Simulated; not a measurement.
P$_{2}$Ru: computed DOS

```cif
data_structure
_symmetry_space_group_name_H-M 'P 1'
_symmetry_Int_Tables_number 1
_cell_length_a 5.1169
_cell_length_b 5.8915
_cell_length_c 2.8709
_cell_angle_alpha 90.000
_cell_angle_beta 90.000
_cell_angle_gamma 90.000
_cell_volume 86.55
loop_
_atom_site_label
_atom_site_type_symbol
_atom_site_fract_x
_atom_site_fract_y
_atom_site_fract_z
_atom_site_occupancy
P1 P 0.16170 0.37270 0.00000 1
P2 P 0.83830 0.62730 0.00000 1
P3 P 0.66170 0.12730 0.50000 1
P4 P 0.33830 0.87270 0.50000 1
Ru1 Ru 0.00000 0.00000 0.00000 1
Ru2 Ru 0.50000 0.50000 0.50000 1
```

The runs use the primitive cell with vectors (5.117, 0.000, 0.000), (0.000, 5.891, 0.000), (0.000, 0.000, 2.871) Å, to which the k mesh refers.

The cell is COD entry 9009913, as deposited and not checked against the literature; nothing was relaxed.

Method: DFT, PBE, all-electron LAPW, scalar-relativistic.

The runs use a Γ-centred 7×6×12 k mesh, Fermi–Dirac smearing of 0.05 eV, basis error target 1 meV/atom, no spin polarisation.

(1) Which of the resolved shells contributes most in the top eV of the valence band?

(2) Where is the centre of the filled Ru 4d states between -14 eV and the top of the filled states?

(3) Tabulate the density of states.

Results:

(1) Ru 4d, with 55 % of all states there; P 3p follows with 39 %.

(2) -3.00 eV from the valence-band top.

(3) States per eV and cell, averaged over 0.4 eV, from -13.0 to 6.4 eV, with energies (bin centres) from the valence-band top; empty bins are left out. The partial columns, the largest 3 alone, are projections on Löwdin-orthogonalised atomic shells (those that the program's projection atoms carry: the occupied ones and, for some elements, an empty d or f shell; other empty shells have no column), summed over atoms of an element. Weights on diffuse s and p shells depend on that basis and aren't pure angular character.
```json
{"E (eV)": "-12.9", "total": "1.06", "P 3p": "0.15", "Ru 4d": "0.02", "P 3s": "0.68"}
{"E (eV)": "-12.5", "total": "1.73", "P 3p": "0.29", "Ru 4d": "0.07", "P 3s": "1.20"}
{"E (eV)": "-12.1", "total": "1.63", "P 3p": "0.28", "Ru 4d": "0.11", "P 3s": "1.12"}
{"E (eV)": "-11.7", "total": "1.32", "P 3p": "0.22", "Ru 4d": "0.11", "P 3s": "0.92"}
{"E (eV)": "-11.3", "total": "1.64", "P 3p": "0.21", "Ru 4d": "0.19", "P 3s": "1.19"}
{"E (eV)": "-10.9", "total": "1.44", "P 3p": "0.16", "Ru 4d": "0.14", "P 3s": "1.09"}
{"E (eV)": "-10.5", "total": "0.65", "P 3p": "0.10", "Ru 4d": "0.06", "P 3s": "0.38"}
{"E (eV)": "-10.1", "total": "1.26", "P 3p": "0.19", "Ru 4d": "0.12", "P 3s": "0.79"}
{"E (eV)": "-9.7", "total": "1.95", "P 3p": "0.29", "Ru 4d": "0.20", "P 3s": "1.31"}
{"E (eV)": "-9.3", "total": "1.99", "P 3p": "0.30", "Ru 4d": "0.26", "P 3s": "1.31"}
{"E (eV)": "-8.9", "total": "2.22", "P 3p": "0.33", "Ru 4d": "0.47", "P 3s": "1.32"}
{"E (eV)": "-8.5", "total": "1.27", "P 3p": "0.20", "Ru 4d": "0.24", "P 3s": "0.77"}
{"E (eV)": "-8.1", "total": "0.56", "P 3p": "0.11", "Ru 4d": "0.06", "P 3s": "0.37"}
{"E (eV)": "-7.7", "total": "0.05", "P 3p": "0.01", "Ru 4d": "0.00", "P 3s": "0.03"}
{"E (eV)": "-6.9", "total": "0.03", "P 3p": "0.02", "Ru 4d": "0.01", "P 3s": "0.00"}
{"E (eV)": "-6.5", "total": "1.00", "P 3p": "0.68", "Ru 4d": "0.24", "P 3s": "0.03"}
{"E (eV)": "-6.1", "total": "2.91", "P 3p": "1.98", "Ru 4d": "0.70", "P 3s": "0.10"}
{"E (eV)": "-5.7", "total": "3.81", "P 3p": "2.40", "Ru 4d": "1.12", "P 3s": "0.12"}
{"E (eV)": "-5.3", "total": "3.31", "P 3p": "1.97", "Ru 4d": "1.07", "P 3s": "0.10"}
{"E (eV)": "-4.9", "total": "3.91", "P 3p": "2.06", "Ru 4d": "1.54", "P 3s": "0.16"}
{"E (eV)": "-4.5", "total": "3.44", "P 3p": "1.59", "Ru 4d": "1.62", "P 3s": "0.12"}
{"E (eV)": "-4.1", "total": "4.06", "P 3p": "1.89", "Ru 4d": "1.88", "P 3s": "0.15"}
{"E (eV)": "-3.7", "total": "4.19", "P 3p": "1.98", "Ru 4d": "1.87", "P 3s": "0.16"}
{"E (eV)": "-3.3", "total": "5.18", "P 3p": "2.23", "Ru 4d": "2.58", "P 3s": "0.16"}
{"E (eV)": "-2.9", "total": "4.15", "P 3p": "1.75", "Ru 4d": "2.05", "P 3s": "0.17"}
{"E (eV)": "-2.5", "total": "4.22", "P 3p": "1.58", "Ru 4d": "2.31", "P 3s": "0.17"}
{"E (eV)": "-2.1", "total": "6.39", "P 3p": "1.98", "Ru 4d": "3.96", "P 3s": "0.21"}
{"E (eV)": "-1.7", "total": "7.04", "P 3p": "1.95", "Ru 4d": "4.62", "P 3s": "0.22"}
{"E (eV)": "-1.3", "total": "4.96", "P 3p": "1.58", "Ru 4d": "3.05", "P 3s": "0.14"}
{"E (eV)": "-0.9", "total": "5.55", "P 3p": "2.30", "Ru 4d": "2.89", "P 3s": "0.15"}
{"E (eV)": "-0.5", "total": "5.74", "P 3p": "2.06", "Ru 4d": "3.38", "P 3s": "0.13"}
{"E (eV)": "-0.1", "total": "0.13", "P 3p": "0.08", "Ru 4d": "0.05", "P 3s": "0.00"}
{"E (eV)": "0.7", "total": "0.50", "P 3p": "0.21", "Ru 4d": "0.27", "P 3s": "0.01"}
{"E (eV)": "1.1", "total": "2.64", "P 3p": "1.01", "Ru 4d": "1.44", "P 3s": "0.11"}
{"E (eV)": "1.5", "total": "3.07", "P 3p": "1.27", "Ru 4d": "1.55", "P 3s": "0.14"}
{"E (eV)": "1.9", "total": "1.42", "P 3p": "0.77", "Ru 4d": "0.51", "P 3s": "0.08"}
{"E (eV)": "2.3", "total": "1.15", "P 3p": "0.62", "Ru 4d": "0.34", "P 3s": "0.13"}
{"E (eV)": "2.7", "total": "3.36", "P 3p": "1.47", "Ru 4d": "1.18", "P 3s": "0.43"}
{"E (eV)": "3.1", "total": "5.82", "P 3p": "2.54", "Ru 4d": "2.05", "P 3s": "0.65"}
{"E (eV)": "3.5", "total": "3.03", "P 3p": "1.55", "Ru 4d": "0.84", "P 3s": "0.26"}
{"E (eV)": "3.9", "total": "3.21", "P 3p": "1.73", "Ru 4d": "0.73", "P 3s": "0.28"}
{"E (eV)": "4.3", "total": "2.83", "P 3p": "1.66", "Ru 4d": "0.52", "P 3s": "0.25"}
{"E (eV)": "4.7", "total": "3.01", "P 3p": "1.91", "Ru 4d": "0.40", "P 3s": "0.27"}
{"E (eV)": "5.1", "total": "2.94", "P 3p": "1.83", "Ru 4d": "0.40", "P 3s": "0.20"}
{"E (eV)": "5.5", "total": "3.92", "P 3p": "2.46", "Ru 4d": "0.55", "P 3s": "0.18"}
{"E (eV)": "5.9", "total": "2.76", "P 3p": "1.63", "Ru 4d": "0.40", "P 3s": "0.09"}
{"E (eV)": "6.3", "total": "1.15", "P 3p": "0.43", "Ru 4d": "0.12", "P 3s": "0.04"}
```

Time and hardware: the run behind this (6 atoms in its input) took 4.2 min (wall time) on 2 threads (processor not recorded). The program was a development build.
